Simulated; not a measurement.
# CdAg: states over the whole Brillouin zone

Is CdAg a metal, and what do its states look like over the zone? Levels and slopes are computed on a dense mesh; the geometry is as given.

Method: DFT PBE, scalar-relativistic, plane waves, PAW; levels and slopes on a dense k mesh at the converged density.

## 1. Starting point

It takes space group Pm-3m (No. 221, cubic). The conventional cell has a = 3.330 Å, b = 3.330 Å, c = 3.330 Å, α = 90.00°, β = 90.00°, γ = 90.00°. Around Cd (site symmetry m-3m) lie 8 Ag at 2.88 Å. Ag (site symmetry m-3m) is surrounded by 8 Cd at 2.88 Å.

As a file:

```xyz
2
Lattice="3.3300 0.0000 0.0000 0.0000 3.3300 0.0000 0.0000 0.0000 3.3300" Properties=species:S:1:pos:R:3 pbc="T T T"
Cd    1.6650    1.6650    1.6650
Ag    0.0000    0.0000    0.0000
```

The structure comes from the Crystallography Open Database and is not relaxed.

## 2. Self-consistency and the dense mesh

File input.yaml:

```yaml
crystal:
  lattice:
    - [3.33, 0.0, 0.0]
    - [0.0, 3.33, 0.0]
    - [0.0, 0.0, 3.33]
  atoms:
    - { symbol: Cd, position: [0.5, 0.5, 0.5] }
    - { symbol: Ag, position: [0.0, 0.0, 0.0] }
basis:
  ecutwfc: 420
kpoints:
  mp_grid: { grid: [12, 12, 12] }
hamiltonian:
  xc: pbe
scf:
  occupations: { method: gaussian, width: 0.05 }
output:
  forces: true
  eigenvalues: true
  eigenstates:
    nscf_kmesh: { grid: [34, 34, 34] }
    top_band: c6
    de_dk: true
    localisation: true
  stress: true
checkpoint:
  write: ck
  compress: false
  write_wavefunctions: false
  write_every: 100000
```

Command:

```sh
> dft run input.yaml --threads 1 --pin off --max-ram 3072MiB --backend cpu --events-out ev --progress --plain --runs-dir out
```

The program printed:

```text
Warning: RAYON_NUM_THREADS=1 ignored (pool sized by the plan → 1); use --threads N
Engine: dft, aarch64-unknown-linux-gnu
Pseudopotentials: kind: paw
Pseudopotential: Cd, paw, valence charge 20, recommended cutoff 420 eV (normal), Cd.paw
Pseudopotential: Ag, paw, valence charge 19, recommended cutoff 420 eV (normal), Ag.paw
Functional definition: PBE
  parameter kappa = 0.804
  parameter beta = 0.06672455060314922
  exchange = pbe_x(kappa = kappa, mu = beta*pi^2/3)
  correlation = pbe_c(beta = beta)
Crystal: 2 atoms, lattice volume = 36.926 Å³
Basis set: ecut = 420 eV, 739 PW (Γ), exchange–correlation on 48×48×48 points (8 copies of the dense FFT grid, shifted against one another)
Bands: 24, of which v1, the nominal top of the filled ones, is band 20 counted from 1 (19 counted from 0)
Symmetry: 48 space group operations
Space group: Pm-3m (ITA 221), of the structure as read, at distance tolerance 3.3e-5 Å
k-points: 84 of 1728
Non-local potential: Cd, projectors of the file, l = 0: 3, l = 1: 2, l = 2: 2, l = 3: 1
Non-local potential: Ag, projectors of the file, l = 0: 3, l = 1: 2, l = 2: 2, l = 3: 1
PAW form: soft (Blöchl's): semilocal exchange-correlation on the pseudo side does not see the compensation charge
PAW one-centre angular grid: Cd, 590 points (default); XC on 64 Gauss nodes
PAW one-centre angular grid: Ag, 590 points (default); XC on 64 Gauss nodes
Initial density: superposition of atomic densities (neutral atoms: chi_scale 0, normalization atom), corrected by the library's trained network
Initial wavefunctions: pseudopotential atomic-orbital guess
Functional: x = pbe(κ = 0.804, μ = 0.2195149727645171), c = pbe(β = 0.06672455060314922)
SCF iter   1: F=—  HF=-15845.107629 eV  |F-HF|=—  |Δ(HF+E_count)|=         —  Δρ=1.96e-3  dr2=1.67e-3  ethr=1.77e-3  ⟨swp⟩=6.0  Hψ=7915  notcnv=0
preconditioner: auto → Resta (q_TF=auto, 2.753 Å⁻¹)  ε∞=6.1  [insulator: Δε(μ)=0.100 eV  Ē_g=12.989 eV  σ=0.050 eV  W_gap=0.59  n_scr=18 (ndim 8)  ℏωp=29.3 eV  f_vac=0.000  D(μ)=0.55/eV (n_scr^D=0)  ε∞_Penn≈6.1]
SCF iter   2: F=—  HF=-15845.107921 eV  |F-HF|=—  |Δ(HF+E_count)|=   2.92e-4  Δρ=8.24e-4  dr2=1.94e-4  ethr=4.29e-6  ⟨swp⟩=2.0  Hψ=3258  notcnv=0
SCF iter   3: F=—  HF=-15845.107934 eV  |F-HF|=—  |Δ(HF+E_count)|=   1.23e-5  Δρ=4.01e-4  dr2=4.88e-5  ethr=4.97e-7  ⟨swp⟩=1.0  Hψ=1972  notcnv=0
SCF iter   4: F=—  HF=-15845.107979 eV  |F-HF|=—  |Δ(HF+E_count)|=   4.52e-5  Δρ=7.23e-5  dr2=1.29e-6  ethr=1.25e-7  ⟨swp⟩=2.1  Hψ=2491  notcnv=0
SCF iter   5: F=—  HF=-15845.107978 eV  |F-HF|=—  |Δ(HF+E_count)|=   9.27e-7  Δρ=2.00e-5  dr2=8.12e-8  ethr=3.32e-9  ⟨swp⟩=2.0  Hψ=2917  notcnv=0
SCF iter   6: F=—  HF=-15845.107978 eV  |F-HF|=—  |Δ(HF+E_count)|=   7.33e-9  Δρ=5.72e-6  dr2=7.83e-9  ethr=2.08e-10  ⟨swp⟩=2.0  Hψ=3286  notcnv=0
SCF iter   7: F=—  HF=-15845.107978 eV  |F-HF|=—  |Δ(HF+E_count)|=   1.31e-9  Δρ=7.02e-7  dr2=1.30e-10  ethr=2.01e-11  ⟨swp⟩=2.9  Hψ=3456  notcnv=0
SCF iter   8: F=-15845.107978 eV  HF=-15845.107978 eV  |F-HF|=5.46e-12  |Δ(HF+E_count)|=  7.09e-11  Δρ=1.35e-7  dr2=4.98e-12  ethr=1.00e-12  ⟨swp⟩=6.3  Hψ=8632  notcnv=0
SCF 1 converged in 8 iterations: F = -15845.107978 eV  dr2 = 4.98e-12
NSCF: frozen V_eff on 1140 k-points
SCF converged after 8 iterations
Free energy (F): -15845.107978 eV
Harris-Foulkes:  -15845.107978 eV  (|F-HF|=5.46e-12)
Internal energy: -15845.107296 eV  (E = F + TS)
E sigma→0 (E₀):  -15845.107637 eV
Entropy (-TS):   -0.000682 eV (-0.341 meV/atom)
Fermi energy:    16.809128 eV
--- Per-component energies (eV) ---
  E_band       = -602.583720
  E_kinetic    = 1032.562118
  E_local      = -4974.060739  (includes V_loc(G=0)·N_el)
  E_nonlocal   = 111.798146
  E_hartree    = 2317.057696
  E_xc         = -362.721917
  E_vxc        = -458.096623  (∫ρ·V_xc dr)
  E_paw        = -7983.609831  (= ΣΔE_a)
  E_vpaw       = -948.902418  (= ΣTr[D̂ρ^β])
  E_aug_tail   = 0.000325  (compensation charges beyond the density's cutoff)
  E_ewald      = -5986.133094
  E_smearing   = -0.000682  (= −TS)
  E_closure    = -0.000000  (closes the sum)
  Σ components = -15845.107978   (vs F -15845.107978, Δ=0.00e0)
--- Forces (eV/Å), atoms counted from 1 ---
  atom   1  Cd     0.00000000    -0.00000000     0.00000000
  atom   2  Ag    -0.00000000     0.00000000     0.00000000
  max |Σ_I F_I| component: 1.14e-28 eV/Å
--- Stress (GPa, compression-positive) ---
        4.414112       0.000000       0.000000
       -0.000000       4.414112       0.000000
        0.000000       0.000000       4.414112
  P = ⅓ Tr σ = 4.4141 GPa (44.141 kbar)
--- Band table (eV; the first three rows and the last of 84) ---
  k-point 0: bands = ["-86.0775", "-75.6485", "-47.1260", "-47.1260", "-47.1260", "-39.1175", "-39.1175", "-39.1175", "7.4002", "7.4002", "8.0453", "8.1071", "8.1071", "8.1071", "11.6303", "11.6303", "12.5200", "12.5200", "12.5200", "21.8535", "21.8535", "21.8535", "26.4730", "27.6220"]
  k-point 1: bands = ["-86.0775", "-75.6484", "-47.1265", "-47.1260", "-47.1260", "-39.1185", "-39.1174", "-39.1174", "7.4146", "7.4364", "8.0983", "8.0983", "8.1152", "8.1534", "11.6151", "11.6542", "12.4694", "12.4694", "12.5087", "21.0036", "22.0442", "22.0442", "26.7884", "27.6421"]
  k-point 2: bands = ["-86.0775", "-75.6483", "-47.1280", "-47.1258", "-47.1258", "-39.1213", "-39.1173", "-39.1173", "7.4546", "7.5312", "8.0745", "8.0745", "8.1375", "8.4794", "11.5729", "11.7216", "12.3365", "12.3365", "12.4779", "19.3419", "22.5955", "22.5955", "26.9558", "27.7041"]
  k-point 83: bands = ["-86.0766", "-75.6466", "-47.1327", "-47.1327", "-47.1327", "-39.1301", "-39.1301", "-39.1301", "7.6292", "7.6292", "7.6292", "8.5068", "8.5068", "11.0582", "11.0582", "11.0582", "12.7901", "12.7901", "19.2569", "20.9964", "20.9964", "20.9964", "21.1325", "21.1325"]
--- Fermi surface from the table of eigenstates, both spin states counted (twice the sheets' area in a run without spin) ---
  How far the three rows differ hints at the mesh's error and does not bound it.
  reading                E - E_F (eV)   area (Å⁻²)  resistivity times mean free path along x, y, z (Ω·m²), under one mean free path over the surface
  by tetrahedra                0.0414       33.977  8.9977e-16  8.9977e-16  8.9977e-16
  by the states' slopes        0.0445       33.420  9.1476e-16  9.1476e-16  9.1476e-16
  on every second point        0.0350       33.539  9.1151e-16  9.1151e-16  9.1151e-16
```

Run time: 49 s. Hardware: 1 thread of Arm Neoverse V1, shared host; peak memory 0.71 GiB.

## 3. What the table of eigenstates holds

Levels at named points, in eV from the Fermi level, on the 34×34×34 mesh:

```
band      Γ     R      M      X  lowest  highest
  19  -4.33  2.41  -1.45  -4.50   -4.61     2.41
  20   5.00  4.14  -1.45  -2.88   -2.88     5.00
```

## 4. The Fermi surface

Band 19: one hole pocket centred at R (4.1 % of the zone); mean Fermi speed 15 × 10⁵ m/s.
Band 20: an open network that joins neighbouring zones in all directions (the band is filled at M and X and empty at Γ and R); weight Ag (53 %) and Cd (47 %).

The sheets in more detail.

Band 19: Ag (52 %) and Cd (48 %). Band 20: Ag (53 %) and Cd (47 %).

Closed pockets.

The hole pocket of band 19 at R: about 0.64 Å⁻², so F = ħA/2πe ≈ 6.7 kT; it holds 0.082 holes per cell.

In a rigid-band picture, lowering the level by 0.25 eV removes 0.13 electrons a cell and raising it adds 0.12; the density of states goes from 0.54 through 0.51 to 0.48 states/eV.

## 5. Summary of results

```
                                                      quantity                    value
                 bands with resolved sheets at the Fermi level                        2
                          density of states at the Fermi level  0.51 states/eV per cell
intraband plasma frequencies, principal values in rising order      8.9, 8.9 and 8.9 eV
```

Two bands cross the Fermi level with sheets large enough to resolve; this is a three-dimensional metal. Band 20 adds most to the density of states (0.44 states/eV), with a mean Fermi speed of 15 × 10⁵ m/s. Necks and pockets thinner than about two mesh steps aren't resolved.
